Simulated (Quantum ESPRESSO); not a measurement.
Crystal: AlAs.

```
As Al
1.0
     0.00000    2.83040    2.83040
     2.83040    0.00000    2.83040
     2.83040    2.83040    0.00000
As Al
1 1
Cartesian
  4.2456 4.2456 4.2456
  0.0000 0.0000 0.0000
```

Base run:

| Property | Result |
| --- | --- |
| Program | Quantum ESPRESSO 7.5 |
| Functional | PBE |
| Potentials or basis | SG15 PBE 1.2 |
| Cutoff | 1020 eV |
| Density cutoff | 4082 eV |
| k mesh | 8 × 8 × 8 |
| Occupations | fermi-dirac, width 0.05 eV |
| Spin | no spin polarisation |

Its results: band gap on the k mesh 1.43 eV, indirect (least direct gap 2.03 eV); pressure 2.6 GPa.

After a change of settings the same cell gave: band gap on the k mesh 1.50 eV, indirect (least direct gap 2.14 eV); pressure 3.8 GPa. Which change was it?
A. functional from PBE to rSCAN; k mesh from 8 × 8 × 8 to 6 × 6 × 6
B. functional from PBE to revTPSS; k mesh from 8 × 8 × 8 to 6 × 6 × 6
C. functional from PBE to r2SCAN; k mesh from 8 × 8 × 8 to 6 × 6 × 6
D. functional from PBE to revPBE

D.

revPBE binds less tightly than PBE, so the same cell stands under more pressure.

Caveats: the potentials were made for another functional, which shifts forces and pressure (some runs).

Cost: 10 timed runs behind this (inputs of 2 atoms) needed 55 s to 7 min of wall time each (median 58 s), on one thread of Intel Xeon Platinum 8223CL (Skylake/Cascade Lake). Of these: PBE band structure, 57 s; rSCAN band structure, 6.5 min; r2SCAN band structure, 6.7 min; SCAN band structure, 7 min. This isn't a like-for-like benchmark. The hosts were shared with other jobs.
